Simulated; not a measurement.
Input, command and steps of a relaxation.

```yaml
crystal:
  lattice:
    - [4.0220868743, 2.3221529396, 2.7205700226]
    - [-4.0220868743, 2.3221529396, 2.7205700226]
    - [0.0, -4.6443058791, 2.7205700226]
  atoms:
    - { symbol: Cs, position: [0.5, 0.5, 0.5] }
    - { symbol: Br, position: [0.0, 0.0, 0.0] }
    - { symbol: F, position: [0.076644704, 0.8070846964, 0.706690296] }
    - { symbol: F, position: [0.706690296, 0.076644704, 0.8070846964] }
    - { symbol: F, position: [0.8070846964, 0.706690296, 0.076644704] }
    - { symbol: F, position: [0.923355296, 0.1929153036, 0.293309704] }
    - { symbol: F, position: [0.293309704, 0.923355296, 0.1929153036] }
    - { symbol: F, position: [0.1929153036, 0.293309704, 0.923355296] }
basis:
  ecutwfc: 500
kpoints:
  mp_grid: { grid: [6, 6, 6] }
hamiltonian:
  xc: r2scan
scf:
  occupations: { method: gaussian, width: 0.02 }
output:
  forces: true
  stress: true
  eigenvalues: true
relax:
  adjacent_minimum: "off"
  f_tol: 0.01
  max_steps: 30
  cell: { stress_tol: 0.1, fix: [volume] }
```

```bash
dft run input.yaml --threads 2 --pin off --max-ram 5120MiB --backend cpu --events-out ev --progress --plain --runs-dir out
```

All numbers below come from DFT r2SCAN, scalar-relativistic, plane waves, PAW.

The volume is held at 1.06 times that of the relaxed cell.

Of 4 frames 3 are shown, positions in Å and forces in eV/Å; the SCF threshold varies from step to step. Steps run on the plane waves of an earlier cell, with a Pulay correction in the pressure. The basis is chosen afresh for the last frame, the zero of the energies, and at times for earlier ones too; energy and pressure step there, also at an unchanged geometry.

```xyz
8
Lattice="4.0221 2.3222 2.7206 -4.0221 2.3222 2.7206 0.0000 -4.6443 2.7206" Properties=species:S:1:pos:R:3:forces:R:3 pbc="T T T" step=1 free_energy_over_end_meV_per_atom=2.39 pressure_GPa=-2.07
Cs    0.0000    0.0000    4.0809    0.0000    0.0000    0.0000
Br    0.0000    0.0000    0.0000    0.0000    0.0000    0.0000
F    -2.9379   -1.2299    4.3268   -0.2008   -0.2088    0.2031
F     2.5341   -1.9293    4.3268    0.2813   -0.0695    0.2031
F     0.4038    3.1593    4.3268   -0.0805    0.2783    0.2031
F     2.9379    1.2299    3.8349    0.2008    0.2088   -0.2031
F    -2.5341    1.9293    3.8349   -0.2813    0.0695   -0.2031
F    -0.4038   -3.1593    3.8349    0.0805   -0.2783   -0.2031
8
Lattice="4.0228 2.3226 2.7196 -4.0228 2.3226 2.7196 0.0000 -4.6451 2.7196" Properties=species:S:1:pos:R:3:forces:R:3 pbc="T T T" step=2 free_energy_over_end_meV_per_atom=0.33 pressure_GPa=-1.21
Cs    0.0000    0.0000    4.0794    0.0000    0.0000    0.0000
Br    0.0000    0.0000    0.0000    0.0000    0.0000    0.0000
F    -2.9422   -1.2402    4.3308   -0.0701   -0.0780    0.0774
F     2.5451   -1.9279    4.3308    0.1026   -0.0217    0.0774
F     0.3971    3.1681    4.3308   -0.0325    0.0997    0.0774
F     2.9422    1.2402    3.8280    0.0701    0.0780   -0.0774
F    -2.5451    1.9279    3.8280   -0.1026    0.0217   -0.0774
F    -0.3971   -3.1681    3.8280    0.0325   -0.0997   -0.0774
8
Lattice="4.0233 2.3228 2.7189 -4.0233 2.3228 2.7189 0.0000 -4.6457 2.7189" Properties=species:S:1:pos:R:3:forces:R:3 pbc="T T T" step=4 free_energy_over_end_meV_per_atom=0.00 pressure_GPa=-0.67
Cs    0.0000    0.0000    4.0784    0.0000    0.0000    0.0000
Br    0.0000    0.0000    0.0000    0.0000    0.0000    0.0000
F    -2.9409   -1.2493    4.3340    0.0083    0.0012   -0.0046
F     2.5524   -1.9222    4.3340   -0.0052    0.0066   -0.0046
F     0.3885    3.1715    4.3340   -0.0031   -0.0078   -0.0046
F     2.9409    1.2493    3.8229   -0.0083   -0.0012    0.0046
F    -2.5524    1.9222    3.8229    0.0052   -0.0066    0.0046
F    -0.3885   -3.1715    3.8229    0.0031    0.0078    0.0046
```

Time: 58 s on 2 threads of Arm Neoverse V1 (shared host), peak memory 0.8 GiB.